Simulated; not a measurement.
## TiZn3 under changes of volume

One of the cells (14.612 Å³/atom); the others are scaled copies at fixed shape and fractional positions:

```
CELL_PARAMETERS angstrom
3.88083 0.00000 0.00000
0.00000 3.88083 0.00000
0.00000 0.00000 3.88083
ATOMIC_POSITIONS crystal
Zn 0.50000 0.00000 0.50000
Zn 0.50000 0.50000 0.00000
Zn 0.00000 0.50000 0.50000
Ti 0.00000 0.00000 0.00000
```

The cell comes from a database or a generator and needn't be the stable form of this composition.

- Program: an electronic-structure code
- Functional: PBE
- Potentials or basis: built-in PAW
- Cutoff: 420 eV (not typed: the program's choice for these potentials)
- k mesh: 7 × 7 × 7
- Occupations: fermi-dirac, width 0.05 eV
- Spin: no spin polarisation

```tsv
volume (Å³/atom)	energy over the lowest point (meV/atom)	pressure (GPa)
13.735	43.61	11.5
14.028	25.47	8.5
14.320	12.57	5.8
14.612	4.33	3.4
14.904	?	?
15.197	0.00	-0.8
15.489	3.05	-2.5
```

Problem. What does the run at 14.904 Å³/atom give?

Solution. Energy over the lowest point 0.29 meV/atom; pressure 1.2 GPa.

Worked out: A Birch-Murnaghan fit of order 3 (a polynomial in V^(-2/3)) to the other rows has its minimum at 15.07 Å³/atom with B0 = V·E''(V) = 100 GPa and B' = 4.6. It gives 0.29 meV/atom at 14.904 Å³/atom, against the run's 0.29, and -dE/dV = 1.2 GPa, against 1.2.

Energies are extrapolated to zero smearing.

Timing: 7 timed runs behind this (PBE single point; inputs of 4 atoms) needed 1.2 to 1.6 s of wall time each (median 1.3 s), on 2 threads of Arm Neoverse V1. Launch command: `dft run input.yaml --threads 2 --pin off --max-ram 5120MiB --backend cpu --events-out ev --progress --plain --runs-dir out`. The hosts were shared, and the program was a development build.
